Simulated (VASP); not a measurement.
The system is LaP.

```xyz
2
Lattice="0.0000 3.0125 3.0125 3.0125 0.0000 3.0125 3.0125 3.0125 0.0000" Properties=species:S:1:pos:R:3 pbc="T T T"
La    0.0000    0.0000    0.0000
P     3.0125    3.0125    3.0125
```

* Program: VASP 6.6.1
* Task: relaxation of cell and atoms
* Functional: PBEsol
* Potentials or basis: VASP PAW PBE potentials, release 64 (La, P)
* Cutoff: 600 eV
* k mesh: 8 × 8 × 8
* Occupations: fermi-dirac, width 0.05 eV
* Spin: no spin polarisation

At the start: pressure -1.8 GPa; volume 27.34 Å³/atom.

**Question.** Where does the relaxation end?

**Answer.** Over 3 steps the energy falls by 3.6 meV/atom and the volume is 26.69 Å³/atom (-2.4 %); space group Fm-3m (No. 225, to 0.05 Å).

Step by step:
```csv
step,energy change (eV),largest force (eV/Å),pressure (GPa),volume (Å³)
1,0.0000,0.0000,-1.76,54.68
2,-0.0021,0.0000,1.59,52.34
3,-0.0072,0.0000,0.00,53.39
```

Final structure:
```cif
data_structure
_symmetry_space_group_name_H-M 'P 1'
_symmetry_Int_Tables_number 1
_cell_length_a 4.2266
_cell_length_b 4.2266
_cell_length_c 4.2266
_cell_angle_alpha 60.000
_cell_angle_beta 60.000
_cell_angle_gamma 60.000
_cell_volume 53.39
loop_
_atom_site_label
_atom_site_type_symbol
_atom_site_fract_x
_atom_site_fract_y
_atom_site_fract_z
_atom_site_occupancy
La1 La 0.00000 0.00000 0.00000 1
P1 P 0.50000 0.50000 0.50000 1
```

Caveat: the PAW data sets were made with another functional, which shifts forces and pressure a little.

Timing: the PBEsol cell relaxation behind this (2 atoms in its input) took 2.2 min of wall time on one MPI rank of AMD EPYC 7R43 (Zen 3). The command was `mpirun -np 1 vasp_std > vasp.out`. The host was shared with other jobs, which can slow a run.
